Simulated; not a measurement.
## V₂O₅: field gradients at two levels of theory

Cell: a computed structure from the Materials Project (it need not be an observed phase).

Space group P2_1/m (No. 11); a = 6.2873, b = 3.5539, c = 7.2174 Å, β = 90.14°.

| site | Wyckoff | site symmetry | x | y | z |
| --- | --- | --- | --- | --- | --- |
| V1 | 2e | m | 0.7418 | 0.2500 | 0.7245 |
| V3 | 2e | m | 0.1949 | 0.2500 | 0.9028 |
| O5 | 2e | m | 0.7403 | 0.7500 | 0.8087 |
| O7 | 2e | m | 0.0374 | 0.2500 | 0.7052 |
| O9 | 2e | m | 0.4409 | 0.2500 | 0.8262 |
| O11 | 2e | m | 0.1457 | 0.7500 | 0.9689 |
| O12 | 2e | m | 0.6799 | 0.2500 | 0.5118 |

One atom of each set is listed.

First run. Level of theory: DFT, PBE, plane waves and PAW, scalar-relativistic, 420 eV cutoff, Γ-centred 4×6×3 k-points, Fermi–Dirac smearing 0.02 eV.

| site | V_zz (10²¹ V/m²) | η |
| --- | --- | --- |
| V1 | 4.36 | 0.65 |
| V3 | 3.18 | 0.58 |
| O5 | 2.96 | 0.79 |
| O7 | -2.89 | 0.26 |
| O9 | -2.26 | 0.73 |
| O11 | 5.19 | 0.25 |
| O12 | -3.33 | 0.34 |

Second run. The same atoms and settings, except that the functional is r2SCAN and the cutoff is 500 eV.

(1) Given the first result, estimate the second.

Answers

(1) 

```csv
site,V_zz,η,change of V_zz
V1,4.26,0.57,-0.10
V3,3.16,0.48,-0.02
O5,3.29,0.84,+0.33
O7,-2.88,0.48,+0.01
O9,-2.41,0.84,-0.15
O11,5.57,0.24,+0.38
O12,-2.94,0.40,+0.39
```

The largest change of V_zz is on O12, from -3.33 to -2.94. In per cent, |V_zz| changes by -2 to 0 on V, -12 to +11 on O (all sites that start above 0.5). Where |V_zz| stays above 0.1, η moves most on O7, from 0.26 to 0.48.

For the first run: The largest force is 0.6 eV/Å, so the atoms aren't at the calculated equilibrium and relaxing them would move these values.
For the second run: At this cell the principal stresses reach 5 GPa in size with r2SCAN, which can matter for small gradients. The largest force is 1.2 eV/Å, so the atoms aren't at the calculated equilibrium and relaxing them would move these values.

Timing: of two timed runs behind this (inputs of 14 atoms), the shorter took 14 s of wall time and the longer 28 s, on one thread of AMD EPYC 9R45 (Zen 5). Launch command: `dft run input.yaml --threads 1 --pin off --max-ram 2560MiB --backend cpu --events-out ev --progress --plain --runs-dir out`. The hosts were shared, and the program was a development build.
